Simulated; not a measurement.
Energy landscape near a AlCu$_{3}$ structure

Computed with DFT PBE, scalar-relativistic, plane waves, PAW.

Settings: cutoff 420 eV, Γ-centred mesh 10×10×10 on the computed 4-atom cell, Gaussian smearing of 0.10 eV; no spin polarisation.

Reference cell:

```
Al Cu
1.0
     3.63738    0.00000    0.00000
     0.00000    3.63738    0.00000
     0.00000    0.00000    3.63738
Al Cu
1 3
Direct
  0.00000 0.00000 0.00000
  0.50000 0.50000 0.00000
  0.50000 0.00000 0.50000
  0.00000 0.50000 0.50000
```

Each variant moves atoms of this cell by the vectors given, if any (Å), and then applies a symmetric strain (tensor components, Cartesian axes). The reference cell isn't relaxed at this level. Energies are per atom at zero smearing, counted from the lowest variant. Pressure is positive in compression.

1. no strain; moves: Cu3 (0.340, 0.157, -0.022)
2. strain (xx yy zz yz xz xy, %) -3.32 5.68 -3.32 0.00 0.00 0.00; moves: Cu2 (0.000, 0.354, 0.000); Cu4 (0.000, -0.354, 0.000)
3. strain (xx yy zz yz xz xy, %) 6.18 6.18 -2.82 0.00 0.00 0.00; moves: Al1 (0.000, 0.000, -0.273); Cu2 (0.000, 0.000, 0.408); Cu3 (0.000, 0.000, -0.067); Cu4 (0.000, 0.000, -0.067)

Task: Order the variants by energy, lowest first.

Result: 1 (0.0 meV/atom), 3 (61.0 meV/atom), 2 (104.2 meV/atom).

Task: Order them by pressure, highest first.

Result: 2 (18.85 GPa), 1 (12.06 GPa), 3 (1.82 GPa).

Run times: 3 timed runs behind this (PBE single point; inputs of 4 atoms) took 10 to 50 s of wall time each, on one thread (processor not recorded). The program was a development build.
